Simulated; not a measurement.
ZrSnTe:

```
Te Sn Zr
1.0
     4.09708    0.00000    0.00000
     0.00000    4.09708    0.00000
     0.00000    0.00000    8.78584
Te Sn Zr
2 2 2
Direct
  0.00000 0.50000 0.38059
  0.50000 0.00000 0.61941
  0.50000 0.50000 0.00000
  0.00000 0.00000 0.00000
  0.00000 0.50000 0.73643
  0.50000 0.00000 0.26357
```

The cell comes from a database or a generator and needn't be the stable form of this composition.

Base run:

```yaml
Program: an electronic-structure code
Functional: PBE
Potentials_or_basis: built-in PAW
Cutoff: "420 eV (not typed: the program's choice for these potentials)"
k_mesh: 5 × 5 × 3
Occupations: fermi-dirac, width 0.05 eV
Spin: no spin polarisation
```

Its results: band gap on the k mesh none (metal or under the smearing width); pressure 0.4 GPa; largest force 0.106 eV/Å.

Task: After a change of settings the same cell gave: band gap on the k mesh none (metal or under the smearing width); pressure -3.3 GPa; largest force 0.104 eV/Å. Which change was it?
A. functional from PBE to RPBE
B. functional from PBE to LDA
C. functional from PBE to PBEsol
D. functional from PBE to revPBE

Result: C.

PBEsol binds more tightly than PBE, so the same cell stands under less pressure.

Caveats: spin-orbit coupling is left out, which moves the levels of the heavy elements; the PAW data sets come from PBE, with cores solved anew for the run's functional, which leaves a small shift of forces and pressure (some runs).

Cost: 7 timed runs behind this (inputs of 6 atoms) needed 17 to 31 s of wall time each (median 17 s), on 2 threads of Arm Neoverse V1. For example: RPBE band structure, 17 s; PBE band structure, 17 s; PBEsol band structure, 17 s; LDA band structure, 28 s; revPBE band structure, 28 s. Each time covers all that its run computed. The hosts were shared with other jobs. The program was a development build.
